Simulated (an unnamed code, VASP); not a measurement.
## One calculation of HgSe, two programs

```
Hg Se
1.0
     0.00000    2.86536    2.86536
     2.86536    0.00000    2.86536
     2.86536    2.86536    0.00000
Hg Se
1 1
Cartesian
  0.0000 0.0000 0.0000
  2.8654 2.8654 2.8654
```

Change from the starting cell: volume scaled by 0.96.

Alike in both runs: task single point; functional PBE; k mesh 8 × 8 × 8; occupations fermi-dirac, width 0.05 eV; no spin polarisation.

|  | VASP | unnamed code |
| --- | --- | --- |
| version | VASP 6.6.1 | unnamed code |
| potentials or method | VASP PAW PBE potentials, release 64 (Hg, Se) | unnamed-code PAW |
| plane-wave cutoff (eV) | 520 | 420 |
| valence electrons in the cell | 18 | 36 |

```tsv
	VASP	unnamed code	unnamed code less VASP
gap on the k mesh at the Fermi level (eV)	none	none	-
pressure (GPa)	2.4	2.1	-0.32
```

A gap of «none» marks a metal or a gap that the smearing closes. The two sets of potentials don't hold the same shells in valence.

Spin-orbit coupling is left out, which matters for the levels of Hg.

How long it took:

|  | VASP | unnamed code |
| --- | --- | --- |
| wall time | not given | 1.1 s |
| run on | 1 core | 2 threads |
| processor | Intel Xeon Platinum 8488C (Sapphire Rapids) | Intel Xeon Platinum 8488C (Sapphire Rapids) |
| launch command | `mpirun -np 1 vasp_std > vasp.out` | `dft run input.yaml --threads 2 --pin off --max-ram 5120MiB --backend cpu --events-out ev --progress --plain --runs-dir out` |

Each run was timed once on a shared host, so it is rough. A run may also have computed things that aren't shown. The unnamed code was a development build.
